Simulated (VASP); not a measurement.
Eu2O3:

```
CELL_PARAMETERS angstrom
3.78830 0.00000 0.00000
-1.89415 3.28076 0.00000
0.00000 0.00000 5.82084
ATOMIC_POSITIONS crystal
Eu 0.33333 0.66667 0.24244
Eu 0.66667 0.33333 0.75756
O 0.33333 0.66667 0.65110
O 0.66667 0.33333 0.34890
O 0.00000 0.00000 0.00000
```

Measurements of this composition are mostly on another form, of space group No. 206.

- Program: VASP 6.6.1
- Task: relaxation of cell and atoms
- Functional: RPBE
- Dispersion: D3
- Potentials or basis: VASP PAW PBE potentials, release 64 (Eu, O)
- Cutoff: 600 eV
- k mesh: 6 × 6 × 4
- Occupations: fermi-dirac, width 0.05 eV
- Spin: collinear spin, ferromagnetic start
- Starting moments: [7.0, 7.0, 0.0, 0.0, 0.0] μB

At the start: pressure 2.3 GPa; volume 14.47 Å³/atom.

Q: Where does the relaxation end?

A: Over 10 steps the energy falls by 3.6 meV/atom and the volume is 14.84 Å³/atom (+2.5 %); space group P-3m1 (No. 164, to 0.05 Å); moment 12.00 μB per cell.

The path:
```
step  energy change (eV)  largest force (eV/Å)  pressure (GPa)  volume (Å³)
   1              0.0000                0.0600            2.31        72.34
   2             -0.0095                0.1814           -1.12        74.55
   3             -0.0114                0.1468           -0.17        73.89
   4             -0.0147                0.0561           -0.09        74.02
   5             -0.0159                0.0945            0.00        74.15
   6             -0.0174                0.0607           -0.05        74.20
   7             -0.0181                0.0225           -0.08        74.25
   8             -0.0181                0.0168           -0.08        74.26
   9             -0.0181                0.0069            0.10        74.15
  10             -0.0181                0.0097            0.05        74.18
```

Final structure:
```xyz
5
Lattice="3.7883 0.0000 0.0000 -1.8941 3.2808 0.0000 0.0000 0.0000 5.9689" Properties=species:S:1:pos:R:3 pbc="T T T"
Eu    0.0000    2.1872    1.4627
Eu    1.8942    1.0936    4.5063
O     0.0000    2.1872    3.8684
O     1.8942    1.0936    2.1005
O     0.0000    0.0000    0.0000
```

Caveat: the PAW data sets were made with another functional, which shifts forces and pressure a little; without U or exact exchange the f levels are misplaced, which can close gaps and shift moments and volumes; pairwise dispersion overbinds metals, which lowers pressure and volume.

The RPBE+D3 cell relaxation behind this (5 atoms in its input) took 25 min (wall time) on one MPI rank of Intel Xeon 6975P-C (Granite Rapids). Command: `mpirun -np 1 vasp_std > vasp.out`. The host was shared, so the time is rough.
